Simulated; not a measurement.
LaSe:

```
CELL_PARAMETERS angstrom
0.00000 3.03000 3.03000
3.03000 0.00000 3.03000
3.03000 3.03000 0.00000
ATOMIC_POSITIONS crystal
La 0.00000 0.00000 0.00000
Se 0.50000 0.50000 0.50000
```

- Program: an electronic-structure code
- Task: relaxation of cell and atoms
- Functional: RPBE
- Potentials or basis: all-electron LAPW, scalar-relativistic
- Basis error allowed: 0.001 eV/atom
- k mesh: 8 × 8 × 8
- Occupations: fermi-dirac, width 0.05 eV
- Spin: no spin polarisation

At the start: volume 27.82 Å³/atom.

Task: How do energy, volume and symmetry change on relaxing?

Result: Over 5 steps the energy falls by 14.7 meV/atom and the volume is 29.24 Å³/atom (+5.1 %); space group Fm-3m (No. 225, to 0.05 Å).

Step by step:
```
step  energy change (eV)  largest force (eV/Å)  volume (Å³)
   1              0.0000                0.0000        55.64
   2             -0.0057                0.0000        61.24
   3             -0.0292                0.0000        58.71
   4             -0.0294                0.0000        58.47
   5             -0.0294                0.0000        58.47
```

Final structure:
```
La Se
1.0
     0.00000    3.08067    3.08067
     3.08067    0.00000    3.08067
     3.08067    3.08067    0.00000
La Se
1 1
Direct
  0.00000 0.00000 0.00000
  0.50000 0.50000 0.50000
```

Run time: the RPBE cell relaxation behind this (2 atoms in its input) needed 17 s of wall time on 2 threads of Arm Neoverse V1, with a peak memory of 0.31 GiB. Command: `dft run input.yaml --threads 2 --pin off --max-ram 6144MiB --backend cpu --events-out ev --progress --plain --runs-dir out`. The host was shared, so the time is rough. The program was a development build.
